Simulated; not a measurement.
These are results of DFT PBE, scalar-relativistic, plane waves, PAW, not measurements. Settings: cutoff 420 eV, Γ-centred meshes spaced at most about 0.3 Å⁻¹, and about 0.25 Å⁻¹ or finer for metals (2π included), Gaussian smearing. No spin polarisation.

All energies are static (0 K, no zero-point motion).

Compare these two cells of SnTe, each relaxed at this level.

A.

```
CELL_PARAMETERS angstrom
2.16895 1.25225 9.26437
-2.16895 1.25225 9.26437
0.00000 -2.50449 9.26437
ATOMIC_POSITIONS crystal
Sn 0.20721 0.20721 0.20721
Sn 0.79279 0.79279 0.79279
Te 0.40241 0.40241 0.40241
Te 0.59759 0.59759 0.59759
```

B.

```
CELL_PARAMETERS angstrom
4.44403 0.00000 0.00000
-2.22201 3.84864 0.00000
0.00000 0.00000 7.85780
ATOMIC_POSITIONS crystal
Sn 0.00000 0.00000 0.00000
Sn 0.00000 0.00000 0.50000
Te 0.33333 0.66667 0.25000
Te 0.66667 0.33333 0.75000
```

Question: Which would you expect to be lower, and how large is the difference?

Answer: A is lower, by 11 meV/atom. A has space group R-3m (No. 166), 37.7 Å³/atom and a gap of 0.25 eV on its mesh; B has the nickel arsenide type, space group P6_3/mmc (No. 194), 33.6 Å³/atom and no gap. Counting Te atoms around Sn (those within 1.25 times the shortest such distance or 1.15 times the sum of covalent radii), A has Sn 3 and B has Sn 6. Both come from invented guesses. Shaken at random and relaxed again, B falls into a cell with space group P6_3mc (No. 186), 8 meV/atom lower, so it is a saddle point or a shallow minimum. The lowest form computed isn't among them: it has the rock salt type, space group Fm-3m (No. 225), 32.9 Å³/atom, is reached from a cell as deposited in COD and lies 41 meV/atom below the best shown.

For metals, differences of a few meV/atom aren't resolved. No dispersion correction is applied, so the spacing and binding between layers, chains or molecules are poorly described (R-3m), and this can change margins and order among such cells. Spin–orbit coupling, which can matter for Te, is left out. Kohn–Sham gaps at this level usually fall short of measured ones. The missing spin–orbit coupling can work the other way here. The zero gap of P6_3/mmc may come from the functional, which often closes small gaps. Cells without such a test can be saddle points. Some candidate types were left out of the draw beforehand, so a known form may be missing.
